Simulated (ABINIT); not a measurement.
# ZrS in ABINIT: convergence with nband

ZrS:

```xyz
2
Lattice="0.0000 2.6250 2.6250 2.6250 0.0000 2.6250 2.6250 2.6250 0.0000" Properties=species:S:1:pos:R:3 pbc="T T T"
Zr    0.0000    0.0000    0.0000
S     2.6250    2.6250    2.6250
```

```yaml
Program: ABINIT 10.8.3 (patched build)
Task: single point
Functional: PBEsol
Potentials_or_basis: JTH PAW PBE v2.0
Cutoff: 544 eV
k_mesh: 9 × 9 × 9
Occupations: fermi-dirac, width 0.05 eV
Spin: no spin polarisation
```

These are the settings of the first run; the series varies nband, with any setting tied to it.

Hardware: 1 thread of Arm Neoverse V1, on a shared host.

| nband | energy less the tightest run, at zero smearing (meV/atom) | SCF cycles | CPU time (s) | peak memory (GiB) |
| --- | --- | --- | --- | --- |
| 10 | not converged | - | - | - |
| 11 | not converged | - | - | - |
| 12 | 0.84 | 9 | 18 | 0.11 |
| 13 | 0.00 | 9 | 20 | 0.11 |
| 14 | 0.00 | 10 | 22 | 0.11 |
| 17 | 0.00 | 9 | 23 | 0.11 |
| 23 | 0.00 | 9 | 30 | 0.12 |

Against the tightest run, the energy stays within 1 meV/atom from 12 on. The tightest run that finished is the yardstick and may itself not be fully converged.
